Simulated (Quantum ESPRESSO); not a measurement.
**TiZn3 under changes of volume**

One of the cells (14.612 Å³/atom); the others are scaled copies at fixed shape and fractional positions:

```
CELL_PARAMETERS angstrom
3.88083 0.00000 0.00000
0.00000 3.88083 0.00000
0.00000 0.00000 3.88083
ATOMIC_POSITIONS crystal
Zn 0.50000 0.00000 0.50000
Zn 0.50000 0.50000 0.00000
Zn 0.00000 0.50000 0.50000
Ti 0.00000 0.00000 0.00000
```

The cell comes from a database or a generator and needn't be the stable form of this composition.

```yaml
Program: Quantum ESPRESSO 7.5
Functional: PBE
Potentials_or_basis: SSSP 1.3 efficiency PBE
Cutoff: 748 eV
Density_cutoff: 5987 eV
k_mesh: 7 × 7 × 7
Occupations: fermi-dirac, width 0.05 eV
Spin: no spin polarisation
```

```tsv
volume (Å³/atom)	energy over the lowest point (meV/atom)	pressure (GPa)
13.735	?	?
14.028	26.37	8.5
14.320	13.20	5.8
14.612	4.73	3.3
14.904	0.48	1.2
15.197	0.00	-0.8
15.489	2.91	-2.6
```

Question: What does the run at 13.735 Å³/atom give?

Answer: Energy over the lowest point 44.80 meV/atom; pressure 11.4 GPa.

Worked out: A Birch-Murnaghan fit of order 3 (a polynomial in V^(-2/3)) to the other rows has its minimum at 15.09 Å³/atom with B0 = V·E''(V) = 100 GPa and B' = 4.7. It gives 44.87 meV/atom at 13.735 Å³/atom, against the run's 44.80, and -dE/dV = 11.7 GPa, against 11.4.

Energies are extrapolated to zero smearing.

Run times: 7 timed runs behind this (PBE single point; inputs of 4 atoms) took 65 to 87 s of wall time each (median 73 s), on one thread of Arm Neoverse V2. Launch command: `OMP_NUM_THREADS=1 pw.x -in pw.in > pw.out`. The hosts were shared, so the times are rough.
